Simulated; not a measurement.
Free-standing chains of the atoms of RuN, named by their start (strip: triangular double chain, ladder: square double chain); atoms and period are relaxed, and energies count from relaxed bulk RuN (F-43m, 11.75 Å³/atom, gap on the mesh 0.00 eV).

Level of theory: DFT PBE, scalar-relativistic, plane waves, PAW.

Plane waves to 420 eV, a k mesh through Γ of 1×1×18 on the computed 4-atom cell and Gaussian smearing (0.05 eV); collinear spin from starting moments 1.5 0.5 0.5 1.5 μB.

Start (ladder chain):

```yaml
crystal:
  lattice:
    - [10.90000, 0.00000, 0.00000]
    - [0.00000, 9.30000, 0.00000]
    - [0.00000, 0.00000, 3.54419]
  atoms:
    - { symbol: Ru, position: [0.41465, 0.50000, 0.00000] }
    - { symbol: N, position: [0.41465, 0.50000, 0.50000] }
    - { symbol: N, position: [0.58535, 0.50000, 0.00000] }
    - { symbol: Ru, position: [0.58535, 0.50000, 0.50000] }
```

Question: Give the relaxed structure and its energy.

Answer: The free energy falls by 443 meV/atom.

- excess energy (eV per host atom): 0.932
- period (Å): 3.762
- gap on the mesh (eV): 0
- size of the moment (μB per cell): 0.58

Relaxed structure:
```yaml
crystal:
  lattice:
    - [10.90000, 0.00000, 0.00000]
    - [0.00000, 9.30000, 0.00000]
    - [0.00000, 0.00000, 3.76222]
  atoms:
    - { symbol: Ru, position: [0.42058, 0.50000, 0.00000] }
    - { symbol: N, position: [0.39974, 0.50000, 0.50000] }
    - { symbol: N, position: [0.60026, 0.50000, 0.00000] }
    - { symbol: Ru, position: [0.57942, 0.50000, 0.50000] }
```

Each run keeps its start's symmetry and one magnetic start, so lower states can exist.

Time: 85 s on 2 threads of Arm Neoverse V1 (shared host), peak memory 0.69 GiB.